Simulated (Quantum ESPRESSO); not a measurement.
# Hf (Im-3m) in Quantum ESPRESSO: further runs

One crystal, Hf, is run at these levels: LDA; tasks: single point, equation of state.

Program: Quantum ESPRESSO 7.5. These are calculated values, not measurements. Logs are shortened: lines on timing, memory, paths and dates and some standing lists are left out, and cuts for length are marked.

## Step 1: Starting point

It takes space group Im-3m (No. 229, cubic). Conventional cell: a = 3.610 Å, b = 3.610 Å, c = 3.610 Å, α = 90.00°, β = 90.00°, γ = 90.00°. Around Hf (site symmetry m-3m) lie 8 Hf at 3.13 Å.

This isn't the form of Hf at room conditions, which is hcp.

## Step 2: Single point, LDA, 22.11 Å³/atom

Contents of pw.in:

```
&CONTROL
  calculation = 'scf'
  prefix = 'pwscf'
  outdir = './tmp'
  pseudo_dir = './pseudo'
  tprnfor = .true.
  tstress = .true.
  disk_io = 'nowf'
/
&SYSTEM
  ibrav = 0
  nat = 1
  ntyp = 1
  ecutwfc = 58
  nbnd = 12
  occupations = 'smearing'
  smearing = 'fd'
  degauss = 0.00367493
/
&ELECTRONS
  conv_thr = 2d-10
  electron_maxstep = 120
  mixing_beta = 0.5
/
ATOMIC_SPECIES
Hf   178.4900 Hf.upf
CELL_PARAMETERS angstrom
  -1.7681529262    1.7681529262    1.7681529262
   1.7681529262   -1.7681529262    1.7681529262
   1.7681529262    1.7681529262   -1.7681529262
ATOMIC_POSITIONS crystal
Hf     0.0000000000    0.0000000000    0.0000000000
K_POINTS automatic
10 10 10 0 0 0
```

Potentials or basis: PseudoDojo 0.4.1 SR LDA standard.

Started as:

```bash
$ OMP_NUM_THREADS=1 pw.x -in pw.in > pw.out
```

pw.out:

```text
This program is part of the open-source Quantum ESPRESSO suite
     for quantum simulation of materials; please cite
[... 9 lines left out ...]
     --------------------
     sticks:   dense  smooth     PW     G-vecs:    dense   smooth      PW
     Sum         579     579    217                 8853     8853    1985

     Using Slab Decomposition

     bravais-lattice index     =            0
     lattice parameter (alat)  =       5.7873  a.u.
     unit-cell volume          =     149.2162 (a.u.)^3
     number of atoms/cell      =            1
     number of atomic types    =            1
     number of electrons       =        12.00
     number of Kohn-Sham states=           12
     kinetic-energy cutoff     =      58.0000  Ry
     charge density cutoff     =     232.0000  Ry
     scf convergence threshold =      2.0E-10
     mixing beta               =       0.5000
     number of iterations used =            8  plain     mixing
     Exchange-correlation= SLA  PW   NOGX NOGC
                           (   1   4   0   0   0   0   0)

     celldm(1)=   5.787344  celldm(2)=   0.000000  celldm(3)=   0.000000
     celldm(4)=   0.000000  celldm(5)=   0.000000  celldm(6)=   0.000000

     crystal axes: (cart. coord. in units of alat)
               a(1) = (  -0.577350   0.577350   0.577350 )
               a(2) = (   0.577350  -0.577350   0.577350 )
               a(3) = (   0.577350   0.577350  -0.577350 )

     reciprocal axes: (cart. coord. in units 2 pi/alat)
               b(1) = ( -0.000000  0.866025  0.866025 )
               b(2) = (  0.866025 -0.000000  0.866025 )
               b(3) = (  0.866025  0.866025  0.000000 )

     PseudoPot. # 1 for Hf read from file:
     Hf.upf
     Pseudo is Norm-conserving + core correction, Zval = 12.0
     Generated using ONCVPSP code by D. R. Hamann
     Using radial grid of 1618 points,  8 beta functions with:
                l(1) =   0
                l(2) =   0
                l(3) =   1
                l(4) =   1
                l(5) =   2
                l(6) =   2
                l(7) =   3
                l(8) =   3

     atomic species   valence    mass     pseudopotential
     Hf               12.00   178.49000     Hf( 1.00)

     48 Sym. Ops., with inversion, found

   Cartesian axes

     site n.     atom                  positions (alat units)
         1        Hf     tau(   1) = (   0.0000000   0.0000000   0.0000000  )

     number of k points=    47  Fermi-Dirac smearing, width (Ry)=  0.0037
                       cart. coord. in units 2pi/alat
        k(    1) = (   0.0000000   0.0000000   0.0000000), wk =   0.0020000
        k(    2) = (   0.0866025   0.0866025   0.0000000), wk =   0.0240000
        k(    3) = (   0.1732051   0.1732051   0.0000000), wk =   0.0240000
        k(    4) = (   0.2598076   0.2598076   0.0000000), wk =   0.0240000
        k(    5) = (   0.3464102   0.3464102   0.0000000), wk =   0.0240000
        k(    6) = (  -0.4330127  -0.4330127   0.0000000), wk =   0.0120000
[... 39 lines left out ...]
        k(   46) = (  -0.8660254  -0.0866025  -0.0866025), wk =   0.0240000
        k(   47) = (  -0.8660254  -0.8660254  -0.8660254), wk =   0.0020000

     Dense  grid:     8853 G-vectors     FFT dimensions: (  30,  30,  30)

     Initial potential from superposition of free atoms

     starting charge      11.9985, renormalised to      12.0000
     Starting wfcs are   10 randomized atomic wfcs +    2 random wfcs

     Self-consistent Calculation

     iteration #  1     ecut=    58.00 Ry     beta= 0.50
     Davidson diagonalization with overlap
     ethr =  1.00E-02,  avg # of iterations =  4.2

     Threshold (ethr) on eigenvalues was too large:
     Diagonalizing with lowered threshold

     Davidson diagonalization with overlap
     ethr =  1.08E-04,  avg # of iterations =  3.1

     total energy              =    -112.87888295 Ry
     estimated scf accuracy    <       0.01403456 Ry

     iteration #  2     ecut=    58.00 Ry     beta= 0.50
     Davidson diagonalization with overlap
     ethr =  1.17E-04,  avg # of iterations =  1.5

     total energy              =    -112.87975479 Ry
     estimated scf accuracy    <       0.00111965 Ry

     iteration #  3     ecut=    58.00 Ry     beta= 0.50
     Davidson diagonalization with overlap
     ethr =  9.33E-06,  avg # of iterations =  2.6

     total energy              =    -112.87989385 Ry
     estimated scf accuracy    <       0.00005330 Ry
[... 12 lines left out ...]
     total energy              =    -112.87989822 Ry
     estimated scf accuracy    <       0.00000067 Ry

     iteration #  6     ecut=    58.00 Ry     beta= 0.50
     Davidson diagonalization with overlap
     ethr =  5.61E-09,  avg # of iterations =  2.0

     total energy              =    -112.87989836 Ry
     estimated scf accuracy    <          7.7E-10 Ry

     iteration #  7     ecut=    58.00 Ry     beta= 0.50
     Davidson diagonalization with overlap
     ethr =  6.39E-12,  avg # of iterations =  3.0

     End of self-consistent calculation

          k = 0.0000 0.0000 0.0000 (  1061 PWs)   bands (ev):

   -47.3824 -15.6149 -15.6149 -15.6149   7.0634  15.5763  15.5763  15.5763
    18.4068  18.4068  27.4880  27.4880

          k = 0.0866 0.0866 0.0000 (  1097 PWs)   bands (ev):

   -47.3756 -15.7027 -15.6423 -15.6153   7.4351  15.3259  15.4661  15.9473
    18.0477  18.4085  27.8155  28.1533

          k = 0.1732 0.1732 0.0000 (  1099 PWs)   bands (ev):

   -47.3576 -15.9265 -15.7134 -15.6162   8.4425  14.7460  14.9656  17.0260
    17.7946  18.4753  28.0797  29.5490

          k = 0.2598 0.2598 0.0000 (  1110 PWs)   bands (ev):

   -47.3354 -16.1918 -15.7998 -15.6175   9.7046  14.1373  14.4548  18.0664
    18.6949  18.6992  26.8467  27.5106

          k = 0.3464 0.3464 0.0000 (  1110 PWs)   bands (ev):

   -47.3173 -16.3981 -15.8684 -15.6186  10.5201  13.7063  14.7692  18.3013
    19.0434  20.6418  25.2534  25.3555

          k =-0.4330-0.4330 0.0000 (  1108 PWs)   bands (ev):

   -47.3103 -16.4751 -15.8944 -15.6190  10.6968  13.5530  15.3271  18.2207
    19.2376  21.7701  24.3527  24.7314

          k = 0.1732 0.0866 0.0866 (  1100 PWs)   bands (ev):

   -47.3632 -15.8568 -15.6731 -15.6362   8.1311  14.9873  15.0490  16.7208
    17.6344  18.5759  28.3494  29.0632

          k = 0.2598 0.1732 0.0866 (  1105 PWs)   bands (ev):

   -47.3431 -16.0856 -15.7589 -15.6456   9.3208  14.3692  14.4854  17.6018
    18.1489  18.8425  27.6666  28.8672

          k = 0.3464 0.2598 0.0866 (  1103 PWs)   bands (ev):

   -47.3229 -16.3018 -15.8535 -15.6490  10.4730  13.8718  14.2795  17.9870
    19.0561  20.0047  25.7043  26.8487
[... 58 lines left out ...]
   -47.3078 -16.2995 -16.0027 -15.7725  12.2400  13.3753  14.0185  18.8466
    19.2650  21.7517  23.5071  26.2621

          k = 0.0000-0.0866 0.2598 (  1104 PWs)   bands (ev):

   -47.3514 -15.9273 -15.7425 -15.6845   8.7827  15.0450  15.0607  16.6698
    16.9021  19.1134  28.3511  29.6866

          k = 0.5196 0.3464 0.3464 (  1133 PWs)   bands (ev):

   -47.3052 -16.1621 -16.1621 -15.7992  12.6833  13.6772  13.6772  19.1754
    19.1754  20.6430  25.0461  25.0461

          k =-0.0000-0.1732 0.3464 (  1107 PWs)   bands (ev):

   -47.3296 -16.1797 -15.8302 -15.6826  10.0317  14.3277  14.4790  17.0822
    18.5657  19.2189  26.3857  28.7993

          k = 0.0866-0.0866 0.3464 (  1107 PWs)   bands (ev):

   -47.3322 -16.0961 -15.8269 -15.7285   9.9019  14.3605  14.9349  16.4812
    18.0138  19.3148  26.8214  30.1206

          k = 0.0000-0.2598 0.4330 (  1113 PWs)   bands (ev):

   -47.3119 -16.3772 -15.8999 -15.6802  10.8661  14.0693  14.3270  17.4921
    19.3833  20.5288  25.0605  26.7828

          k = 0.0866-0.1732 0.4330 (  1113 PWs)   bands (ev):

   -47.3129 -16.2771 -15.9270 -15.7358  11.0461  13.7202  14.6214  17.0060
    19.0174  20.0296  25.5700  28.6746
[... 23 lines left out ...]
   -47.3090 -16.2620 -15.9045 -15.9045  12.8963  13.3492  13.3492  19.2188
    19.2188  21.4317  23.7667  26.5506

          k = 0.4330 0.4330 0.3464 (  1126 PWs)   bands (ev):

   -47.3062 -16.1785 -16.0317 -15.9136  13.0993  13.3276  13.7991  19.2564
    19.3787  20.2449  24.7316  26.0450

          k = 0.0000 0.0000 0.3464 (  1108 PWs)   bands (ev):

   -47.3349 -15.9703 -15.8177 -15.8177   9.6964  15.0368  15.5650  15.5650
    16.9970  19.3886  27.3105  31.0688

          k =-0.0000-0.0866 0.4330 (  1104 PWs)   bands (ev):

   -47.3145 -16.1516 -15.9089 -15.8457  10.8536  13.9057  15.4146  16.1893
    18.3253  19.1439  26.5715  30.4669

          k = 0.0000-0.1732 0.5196 (  1122 PWs)   bands (ev):

   -47.2980 -16.3224 -15.9814 -15.8380  11.6801  13.4084  15.1170  16.4562
    19.5989  20.2573  25.4523  28.4029

          k = 0.0866-0.0866 0.5196 (  1116 PWs)   bands (ev):

   -47.2968 -16.2498 -16.0211 -15.8827  11.8107  13.1396  15.4167  16.7709
    18.6572  19.9854  26.1395  28.6743

          k =-0.8660-0.2598-0.2598 (  1124 PWs)   bands (ev):

   -47.2916 -16.3877 -16.0087 -15.8337  11.8338  13.5173  14.9988  16.1866
    20.7631  21.4592  23.8867  26.9441

          k =-0.7794-0.1732-0.2598 (  1122 PWs)   bands (ev):

   -47.2859 -16.3201 -16.1021 -15.8810  12.2846  12.9214  14.8778  17.1758
    19.5921  22.0166  23.9334  26.5319

          k =-0.6928-0.1732-0.1732 (  1129 PWs)   bands (ev):

   -47.2812 -16.2406 -16.2406 -15.8834  12.6811  12.6811  14.3670  18.8244
    18.8244  22.5763  24.4359  24.4359

          k =-0.0000-0.0000 0.5196 (  1120 PWs)   bands (ev):

   -47.2958 -16.1526 -16.0043 -16.0043  11.6960  13.1390  16.4406  16.4406
    18.5539  18.6213  27.6140  29.0838

          k = 0.0000-0.0866 0.6062 (  1125 PWs)   bands (ev):

   -47.2807 -16.2549 -16.0800 -16.0257  12.1309  12.5207  16.7007  16.7251
    19.4464  20.0019  25.8540  26.8417

          k =-0.8660-0.1732-0.1732 (  1130 PWs)   bands (ev):

   -47.2749 -16.3081 -16.1086 -16.0185  12.1013  12.4546  16.5522  16.6848
    21.1977  21.3159  23.4412  25.4298

          k =-0.7794-0.0866-0.1732 (  1112 PWs)   bands (ev):

   -47.2707 -16.2608 -16.1811 -16.0431  12.1166  12.1369  16.3844  18.4593
    19.6875  21.9355  23.7357  24.8088

          k = 0.0000 0.0000 0.6928 (  1112 PWs)   bands (ev):

   -47.2666 -16.2141 -16.1582 -16.1582  11.9100  11.9174  18.3163  18.3163
    19.6084  20.1628  24.8990  24.8990

          k =-0.8660-0.0866-0.0866 (  1108 PWs)   bands (ev):

   -47.2613 -16.2428 -16.1878 -16.1633  11.7084  11.7466  18.6461  18.8176
    20.9961  21.4609  22.7853  23.4925

          k =-0.8660-0.8660-0.8660 (  1144 PWs)   bands (ev):

   -47.2561 -16.2176 -16.2176 -16.2176  11.4996  11.4996  20.9213  20.9213
    20.9213  21.4666  21.4666  21.4666

     the Fermi energy is    14.1260 ev

!    total energy              =    -112.87989836 Ry
     estimated scf accuracy    <          7.5E-11 Ry
     smearing contrib. (-TS)   =      -0.00099432 Ry
     internal energy E=F+TS    =    -112.87890404 Ry

     The total energy is F=E-TS. E is the sum of the following terms:
     one-electron contribution =     -20.28429304 Ry
     hartree contribution      =      14.07996861 Ry
     xc contribution           =     -28.25514242 Ry
     ewald contribution        =     -78.41943719 Ry

     convergence has been achieved in   7 iterations

     Forces acting on atoms (cartesian axes, Ry/au):

     atom    1 type  1   force =     0.00000000    0.00000000    0.00000000

     Total force =     0.000000     Total SCF correction =     0.000000

     Computing stress (Cartesian axis) and pressure

          total   stress  (Ry/bohr**3)                   (kbar)     P=      -88.63
  -0.00060247  -0.00000000  -0.00000000          -88.63       -0.00       -0.00
  -0.00000000  -0.00060247  -0.00000000           -0.00      -88.63       -0.00
  -0.00000000  -0.00000000  -0.00060247           -0.00       -0.00      -88.63

=------------------------------------------------------------------------------=
   JOB DONE.
=------------------------------------------------------------------------------=
```

Wall time 8.6 s (1 thread of Arm Neoverse V1, shared host); peak memory 0.05 GiB.

Results:

- Free energy: -1535.8093 eV
- Pressure: -8.9 GPa
- Band gap on the k mesh: none (metal or under the smearing width)

## Step 3: Single point, LDA, 22.58 Å³/atom

Edit pw.in of step 2 so:

```diff
@@ -27,5 +27,5 @@
 CELL_PARAMETERS angstrom
-  -1.7681529262    1.7681529262    1.7681529262
-   1.7681529262   -1.7681529262    1.7681529262
-   1.7681529262    1.7681529262   -1.7681529262
+  -1.7806051177    1.7806051177    1.7806051177
+   1.7806051177   -1.7806051177    1.7806051177
+   1.7806051177    1.7806051177   -1.7806051177
 ATOMIC_POSITIONS crystal
```

Potentials or basis: PseudoDojo 0.4.1 SR LDA standard.

Started as:

```bash
$ OMP_NUM_THREADS=1 pw.x -in pw.in > pw.out
```

Run time: 8.6 s. Hardware: 1 thread of Arm Neoverse V1, shared host; peak memory 0.05 GiB.

It converged, with:

| Quantity | Value |
| --- | --- |
| Free energy | -1535.7808 eV |
| Pressure | -10.6 GPa |
| Band gap on the k mesh | none (metal or under the smearing width) |

## Step 4: Single point, LDA, 23.05 Å³/atom

Edit pw.in of step 3 so:

```diff
@@ -27,5 +27,5 @@
 CELL_PARAMETERS angstrom
-  -1.7806051177    1.7806051177    1.7806051177
-   1.7806051177   -1.7806051177    1.7806051177
-   1.7806051177    1.7806051177   -1.7806051177
+  -1.7928855410    1.7928855410    1.7928855410
+   1.7928855410   -1.7928855410    1.7928855410
+   1.7928855410    1.7928855410   -1.7928855410
 ATOMIC_POSITIONS crystal
```

Started as:

```bash
$ OMP_NUM_THREADS=1 pw.x -in pw.in > pw.out
```

Run time: 8.7 s. Hardware: 1 thread of Arm Neoverse V1, shared host; peak memory 0.05 GiB.

It converged, with:

```
Free energy            : -1535.7475 eV
Pressure               : -12.1 GPa
Band gap on the k mesh : none (metal or under the smearing width)
```

## Step 5: Single point, LDA, 23.52 Å³/atom

Edit pw.in of step 4 so:

```diff
@@ -27,5 +27,5 @@
 CELL_PARAMETERS angstrom
-  -1.7928855410    1.7928855410    1.7928855410
-   1.7928855410   -1.7928855410    1.7928855410
-   1.7928855410    1.7928855410   -1.7928855410
+  -1.8050000000    1.8050000000    1.8050000000
+   1.8050000000   -1.8050000000    1.8050000000
+   1.8050000000    1.8050000000   -1.8050000000
 ATOMIC_POSITIONS crystal
```

Started as:

```bash
$ OMP_NUM_THREADS=1 pw.x -in pw.in > pw.out
```

Run time: 8.8 s. Hardware: 1 thread of Arm Neoverse V1, shared host; peak memory 0.05 GiB.

It converged, with:

- Free energy: -1535.7100 eV
- Pressure: -13.5 GPa
- Band gap on the k mesh: none (metal or under the smearing width)

## Step 6: Single point, LDA, 23.99 Å³/atom

Edit pw.in of step 5 so:

```diff
@@ -27,5 +27,5 @@
 CELL_PARAMETERS angstrom
-  -1.8050000000    1.8050000000    1.8050000000
-   1.8050000000   -1.8050000000    1.8050000000
-   1.8050000000    1.8050000000   -1.8050000000
+  -1.8169539908    1.8169539908    1.8169539908
+   1.8169539908   -1.8169539908    1.8169539908
+   1.8169539908    1.8169539908   -1.8169539908
 ATOMIC_POSITIONS crystal
```

Potentials or basis: PseudoDojo 0.4.1 SR LDA standard.

Started as:

```bash
$ OMP_NUM_THREADS=1 pw.x -in pw.in > pw.out
```

Run time: 9.7 s. Hardware: 1 thread of Arm Neoverse V1, shared host; peak memory 0.05 GiB.

The run converged. Its results:

```
Free energy            : -1535.6685 eV
Pressure               : -14.7 GPa
Band gap on the k mesh : none (metal or under the smearing width)
```

## Step 7: Single point, LDA, 24.46 Å³/atom

Edit pw.in of step 6 so:

```diff
@@ -27,5 +27,5 @@
 CELL_PARAMETERS angstrom
-  -1.8169539908    1.8169539908    1.8169539908
-   1.8169539908   -1.8169539908    1.8169539908
-   1.8169539908    1.8169539908   -1.8169539908
+  -1.8287527239    1.8287527239    1.8287527239
+   1.8287527239   -1.8287527239    1.8287527239
+   1.8287527239    1.8287527239   -1.8287527239
 ATOMIC_POSITIONS crystal
```

Started as:

```bash
$ OMP_NUM_THREADS=1 pw.x -in pw.in > pw.out
```

It took 9.7 s on 1 thread of Arm Neoverse V1, shared host; peak memory 0.05 GiB.

It converged, with:

* Free energy: -1535.6236 eV
* Pressure: -15.9 GPa
* Band gap on the k mesh: none (metal or under the smearing width)

## Step 8: Single point, LDA, 24.93 Å³/atom

Edit pw.in of step 7 so:

```diff
@@ -27,5 +27,5 @@
 CELL_PARAMETERS angstrom
-  -1.8287527239    1.8287527239    1.8287527239
-   1.8287527239   -1.8287527239    1.8287527239
-   1.8287527239    1.8287527239   -1.8287527239
+  -1.8404011445    1.8404011445    1.8404011445
+   1.8404011445   -1.8404011445    1.8404011445
+   1.8404011445    1.8404011445   -1.8404011445
 ATOMIC_POSITIONS crystal
```

Started as:

```bash
$ OMP_NUM_THREADS=1 pw.x -in pw.in > pw.out
```

Wall time 9.8 s (1 thread of Arm Neoverse V1, shared host); peak memory 0.05 GiB.

It converged, with:

| Property | Result |
| --- | --- |
| Free energy | -1535.5755 eV |
| Pressure | -16.9 GPa |
| Band gap on the k mesh | none (metal or under the smearing width) |

## Step 9: Equation of state, LDA

Potentials or basis: PseudoDojo 0.4.1 SR LDA standard.

No new run: the results of the series are fitted here.

Results:

```yaml
Equilibrium_volume: "20.23 Å³/atom (rough: see the caveat)"
Bulk_modulus: 116 GPa (rough)
```

Energy against volume, from the lowest point:
```tsv
volume (Å³/atom)	energy (meV/atom)
22.112	0.00
22.582	28.50
23.052	61.74
23.523	99.29
23.993	140.72
24.464	185.65
24.934	233.72
```

Caveat: the minimum lies near or beyond the end of the volumes run.
